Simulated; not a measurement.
# Stiffness of BeTe from strained cells

```yaml
crystal:
  lattice:
    - [0.00000, 2.77000, 2.77000]
    - [2.77000, 0.00000, 2.77000]
    - [2.77000, 2.77000, 0.00000]
  atoms:
    - { symbol: Be, position: [0.00000, 0.00000, 0.00000] }
    - { symbol: Te, position: [0.75000, 0.75000, 0.75000] }
```

Atoms are numbered in the order listed.

The cell is COD entry 9008838, as deposited and not checked against the literature; nothing was relaxed. It differs from other determinations.

Spin–orbit coupling is left out, though it moves levels of the heavy atoms by tenths of an eV or more.

Theory: DFT, PBE, all-electron LAPW, scalar-relativistic.

Sampling and basis: a Γ-centred 11×11×11 k mesh, Fermi–Dirac smearing of 0.05 eV, basis error target 0.5 meV/atom, no spin polarisation.

The unstrained cell is at 4.27 GPa. Large strains and very small stresses are left out. Each strain is applied once, with fractional coordinates held (clamped ions), and σ below is the change of stress, positive in tension. One finite strain gives stress–strain coefficients at this pressure with an error of the order of the strain times third-order constants, a few per cent for each per cent of strain.

Question: With z strained by +3 % at fixed volume, the run gives σzz − σxx = 3.03 GPa and εzz − εxx = 0.0447. Which stiffness follows?

Answer: C11 − C12 = (σzz − σxx)/(εzz − εxx) = 68 GPa.

Question: With equal xy, yz and zx engineering shear strains of +1.5 %, the run gives σxy = 1.06 GPa and γxy = 2εxy = 0.0150. Which stiffness follows?

Answer: C44 (clamped ions) = σxy/γxy = 71 GPa.

Time and hardware: 3 timed runs behind this (inputs of 2 atoms) took 20 to 34 s of wall time each, on one thread (processor not recorded). The program was a development build.
